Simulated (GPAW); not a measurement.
# CsO (Cmcm) in GPAW: single point with PBEsol

Aim: the single point of CsO with PBEsol.

Program: GPAW 26.7.0. These are calculated values, not measurements. Logs are shortened: lines on timing, memory, paths and dates and some standing lists are left out, and cuts for length are marked. The log counts tension as positive stress, the text compression.

## 1. The cell of the first run

The structure is orthorhombic, space group Cmcm (No. 63). Conventional cell: a = 4.075 Å, b = 12.447 Å, c = 4.450 Å, α = 90.00°, β = 90.00°, γ = 90.00°. Cs (site symmetry m2m) is surrounded by 5 O at 3.02 to 3.21 Å. O (site symmetry m2m) has 5 Cs at 3.02 to 3.21 Å as nearest neighbours.

The cell comes from a database or a generator and needn't be the stable form of this composition.

## 2. Single point, PBEsol (the cell as VASP's run set it)

File run.py:

```python
from ase.dft.bandgap import bandgap
from ase.io import read, write
from ase.units import GPa
from gpaw import GPAW, PW, setup_paths

setup_paths.insert(0, '.')

atoms = read('CsO.xyz')

calc = GPAW(mode=PW(800),
            xc='PBEsol',
            kpts={'size': (7, 7, 6), 'gamma': True},
            occupations={'name': 'methfessel-paxton', 'order': 0, 'width': 0.05},
            nbands=27,
            convergence={'density': 1e-05, 'energy': 1e-05},
            maxiter=150,
            txt='gpaw.txt')
atoms.calc = calc
energy = atoms.get_potential_energy()
forces = atoms.get_forces()
stress = atoms.get_stress()
calc.write('gs.gpw')
write('result.traj', atoms)
print(f'Energy: {energy:.6f} eV')
print('Forces (eV/A):')
print(forces.round(4))
print('Stress (GPa):', (stress / GPa).round(3))
print('Fermi level:', round(calc.get_fermi_level(), 4), 'eV')
print(f'Gap: {bandgap(calc)[0]:.4f} eV, direct: {bandgap(calc, direct=True)[0]:.4f} eV')
```

File CsO.xyz:

```xyz
4
Lattice="6.5483165100 0.0000000000 0.0000000000 -5.2803694837 3.8727441474 0.0000000000 0.0000000000 0.0000000000 4.4497600000" Properties=species:S:1:pos:R:3 pbc="T T T"
Cs    -0.8453811007      2.4207168205      1.1124400000
Cs     2.1133281270      1.4520273269      3.3373200000
O     -3.8985305572      3.4203263034      1.1124400000
O      5.1664775835      0.4524178440      3.3373200000
```

Potentials or basis: PAW data sets generated in the run's folder for this functional, pw.

Launch:

```sh
> gpaw-setup -f PBEsol Cs O
> OMP_NUM_THREADS=1 python run.py
```

gpaw.txt:

```text
__  _  _
 | _ |_)|_||  |
 |__||  | ||/\| - 26.7.0

Input parameters:
  mode=PW(ecut=800.0),
  convergence={'density': 1e-05, 'energy': 1e-05},
  kpts=MonkhorstPack(size=(7, 7, 6), gamma=True),
  maxiter=150,
  nbands=27,
  occupations=Occupations(name='methfessel-paxton', order=0, width=0.05),
  xc=XC(name='PBEsol')

Diagonalizing LCAO Hamiltonian
Converting LCAO to pw mode

                      Cs     O

         O      Cs

Atoms  # Å, Bohr magnetons
|   | symbol |         x |        y |        z |    initial magnetic moments |
|---|--------|-----------|----------|----------|-----------------------------|
| 0 |     Cs | -0.845381 | 2.420717 | 1.112440 | ( 0.0000,  0.0000,  0.0000) |
| 1 |     Cs |  2.113328 | 1.452027 | 3.337320 | ( 0.0000,  0.0000,  0.0000) |
| 2 |      O | -3.898531 | 3.420326 | 1.112440 | ( 0.0000,  0.0000,  0.0000) |
| 3 |      O |  5.166478 | 0.452418 | 3.337320 | ( 0.0000,  0.0000,  0.0000) |

Unit cell  # Å
| periodic |         x |        y |        z |  lengths |     angles |
|----------|-----------|----------|----------|----------|------------|
|      yes |  6.548317 | 0.000000 | 0.000000 | 6.548317 |  90.000000 |
|      yes | -5.280369 | 3.872744 | 0.000000 | 6.548317 |  90.000000 |
|      yes |  0.000000 | 0.000000 | 4.449760 | 4.449760 | 143.742824 |

Number of symmetries: 4
Symmetry operations  # r_c * U_cc + t_c -> r_c
|   | kind |            matrix            |
|---|------|------------------------------|
| 0 |  E   |  1, 0, 0,  0, 1, 0,  0, 0, 1 |
| 1 |  C2  |  0, 1, 0,  1, 0, 0,  0, 0,-1 |
| 2 |  σ   |  0,-1, 0, -1, 0, 0,  0, 0, 1 |
| 3 |  i   | -1, 0, 0,  0,-1, 0,  0, 0,-1 |

BZ-sampling:
  Number of BZ points: 294
  Number of IBZ points: 88

  Monkhorst-Pack size: [7, 7, 6]
  Monkhorst-Pack shift: [0.0, 0.0, 0.08333333333333333]

K-points  # in reciprocal-cell coordinates
|     |                                coordinates |     weight |
|-----|--------------------------------------------|------------|
|   0 | (  0.00000000,   0.00000000,   0.00000000) | 0.00340136 |
|   1 | (  0.00000000,   0.00000000,   0.16666667) | 0.00680272 |
|   2 | (  0.00000000,   0.00000000,   0.33333333) | 0.00680272 |
|   3 | (  0.00000000,   0.00000000,   0.50000000) | 0.00340136 |
|   4 | (  0.14285714,  -0.14285714,  -0.33333333) | 0.00680272 |
|   5 | (  0.14285714,  -0.14285714,  -0.16666667) | 0.00680272 |
|   6 | (  0.14285714,  -0.14285714,   0.00000000) | 0.00680272 |
|   7 | (  0.14285714,  -0.14285714,   0.16666667) | 0.00680272 |
|   8 | (  0.14285714,  -0.14285714,   0.33333333) | 0.00680272 |
|   9 | (  0.14285714,  -0.14285714,   0.50000000) | 0.00680272 |
| ... |                                            |            |
|  87 | (  0.42857143,   0.42857143,   0.50000000) | 0.00680272 |

Plane wave coefficients: 5830
Cutoff: 800.0 eV

Spin-components: 1 (collinear spins)
Bands:           27
Projectors:      20
Spin-degeneracy: 2
Datatype:        complex128

Parallelization:
  kpt:    1
  domain: 1
  band:   1

Density:
  Valence electrons: 30.0
  Components: 1
  Grid points: [45 45 30]
  Charge: 0.0  # |e|

Potential:
  Grid points: [45 45 30]

species:
  Cs:
    name:    Caesium
    Z:       55.0
    valence: 9
    core:    46
    charge:  0.0  # [|e|]
    compensation charges:
      type: gauss
      rc: 0.33  # [Å]
      lmax: 2
    cutoffs:
      filter: 2.06  # [Å]
      core: 2.51  # [Å]
    projectors
    | kind |    occ | energy [eV] | rcut [Å] |
    |------|--------|-------------|----------|
    |   5s |  2.000 |     -26.762 |    1.164 |
    |   6s |  1.000 |      -2.083 |    1.164 |
    |   5p |  6.000 |     -13.550 |    1.058 |
    |    p |        |      13.661 |    1.058 |
    |    d |        |       0.000 |    1.058 |

    Using partial waves for Cs as LCAO basis

  O:
    name:    Oxygen
    Z:       8.0
    valence: 6
    core:    2
    charge:  0.0  # [|e|]
    compensation charges:
      type: gauss
      rc: 0.21  # [Å]
      lmax: 2
    cutoffs:
      filter: 1.17  # [Å]
      core: 0.83  # [Å]
    projectors
    | kind |    occ | energy [eV] | rcut [Å] |
    |------|--------|-------------|----------|
    |   2s |  2.000 |     -23.808 |    0.688 |
    |   2p |  4.000 |      -8.972 |    0.598 |
    |    s |        |       3.404 |    0.688 |
    |    p |        |      18.239 |    0.598 |
    |    d |        |       0.000 |    0.619 |

    Using partial waves for O as LCAO basis

Reference energy: -427498.072778  # eV

eigensolver:
  PPCG
  Converge bands: occupied
  niter=2

density mixing:
  MSR1-Mixer
  Pratt-step length: 0.05
  Maximum mixing coefficient: 0.75
  Old densities: 10
  SVD Regularization: 0.005
  Good broyden scale: 1.0
  Trust region scale: 1.0
  Backstep threshold: 4.0
  History deletion threshold: 6.0
  Fourier metric: weight=20.0, sigma=0.015

occupation numbers:
  Methfessel-Paxton:
    width: 0.0500  # eV
    order: 0

poisson solver:
  ecut: 6400.0  # eV

xc functional:
  name: PBEsol with 2 nearest neighbor stencil

convergence criteria:
- Maximum integral of absolute [dens]ity change: 1e-05 electrons / valence electron
- Maximum [total energy] change in last 3 cyles: 1e-05 eV / valence electron
- Maximum integral of absolute [eigenst]ate change: 4e-08 eV^2 / valence electron
maximum number of iterations: 150

SCF iterations
|iter     | |      energy | eigst |  dens |
|---------|-|-------------|-------|-------|
|iter:   1| |  -16.120013 | +0.15 |       |
|iter:   2| |  -15.619322 | -2.11 | -1.05 |
|iter:   3| |  -14.323911 | -1.57 | -1.11 |
|iter:   4| |  -14.254868 | -2.93 | -1.45 |
|iter:   5| |  -14.241241 | -3.64 | -1.73 |
|iter:   6| |  -14.240980 | -4.10 | -2.04 |
|iter:   7| |  -14.241328 | -4.56 | -2.49 |
|iter:   8| |  -14.241349 | -5.81 | -3.25 |
|iter:   9| |  -14.241358c| -6.89 | -3.61 |
|iter:  10| |  -14.241358c| -7.63c| -4.10 |
|iter:  11| |  -14.241358c| -7.94c| -4.85 |
|iter:  12| |  -14.241358c| -8.57c| -5.29c|

Converged in 12 steps
Energy contributions relative to reference atoms: (reference = -427498.072778)

Energy contributions:
  Kinetic:           6.332200
  Coulomb:          -5.622748
  Zero:              0.397563
  External:          0.000000
  Xc:              -15.337156
  Entropy:          -0.022435
  Spinorbit:         0.000000
  ----------------------------
  Free energy:     -14.252575
  Extrapolated:    -14.241358

dipole moment: (-0.000002, -0.000005, -0.000006)  # |e|*Ang

Fermi level: 2.813
Eigenvalues  # (at kpt = [0.000, 0.000, 0.000])
| band index |      eig [eV] | occ [0-2] |
|------------|---------------|-----------|
|          0 |       -16.988 |     2.000 |
|        ... |               |           |
|          6 |        -3.287 |     2.000 |
|          7 |        -3.285 |     2.000 |
|          8 |        -3.276 |     2.000 |
|          9 |        -3.078 |     2.000 |
|         10 |         2.695 |     1.999 |
|         11 |         2.793 |     1.430 |
[... 8 lines left out ...]
|         20 |         9.457 |     0.000 |
|         21 |        11.756 |     0.000 |
|        ... |               |           |
|         26 |        13.000 |     0.000 |

No gap
No difference between direct/indirect transitions

Forces  # eV/Ang
|        x |        y |        z |
|----------|----------|----------|
| -0.03122 |  0.01022 | -0.00000 |  # Cs   0
|  0.03122 | -0.01022 |  0.00000 |  # Cs   1
|  0.04278 | -0.01401 |  0.00000 |  # O    2
| -0.04278 |  0.01401 | -0.00000 |  # O    3

Stress tensor  # eV/Ang^3
|         x |        y |         z |
|-----------|----------|-----------|
|  0.012406 | 0.004025 | -0.000000 |
|  0.004025 | 0.023383 |  0.000000 |
| -0.000000 | 0.000000 |  0.024515 |

# Writing to gs.gpw (mode='')
```

stdout:

```text
<dir> UserWarning: The angles between your unit-cell vectors are 90.0, 90.0 and 143.7 degrees.  Results may be wrong!  Please Niggli-reduce your unit-cell so that the angles are closer to 90 degrees:

  from ase.build import niggli_reduce
  niggli_reduce(atoms)

  warnings.warn(
Energy: -14.241358 eV
Forces (eV/A):
[[-0.0312  0.0102 -0.    ]
 [ 0.0312 -0.0102  0.    ]
 [ 0.0428 -0.014   0.    ]
 [-0.0428  0.014  -0.    ]]
Stress (GPa): [ 1.988  3.746  3.928  0.    -0.     0.645]
Fermi level: 2.8127 eV
Gap: 0.0000 eV, direct: 0.0000 eV
```

It took 5.3 min on 1 thread of Arm Neoverse V2, shared host; peak memory 0.55 GiB.

Results:

```yaml
Free_energy: -14.2526 eV
Pressure: -3.2 GPa
Largest_force: 0.045 eV/Å
Band_gap_on_the_k_mesh: none (metal or under the smearing width)
```

Forces in eV/Å, atoms in the order of the input:
```
Cs  -0.031  0.010  0.000
Cs   0.031 -0.010  0.000
O    0.043 -0.014  0.000
O   -0.043  0.014  0.000
```

Stress tensor (GPa, compression positive):
```
-1.99 -0.64  0.00
-0.64 -3.75  0.00
 0.00  0.00 -3.93
```

Levels at points of the mesh, in eV from the Fermi level:
```tsv
k point	band 11	band 12	band 13	band 14	band 15	band 16	band 17	band 18	band 19	band 20
(0.00, 0.00, 0.00)	-0.12	-0.02	-0.01	0.00	0.00	0.05	4.50	5.04	6.00	6.24
(0.00, 0.00, 0.50)	-0.73	-0.73	-0.51	-0.51	-0.09	-0.09	6.28	6.28	7.05	7.05
```

Caveat: the program warned that so skewed a cell can give wrong results.
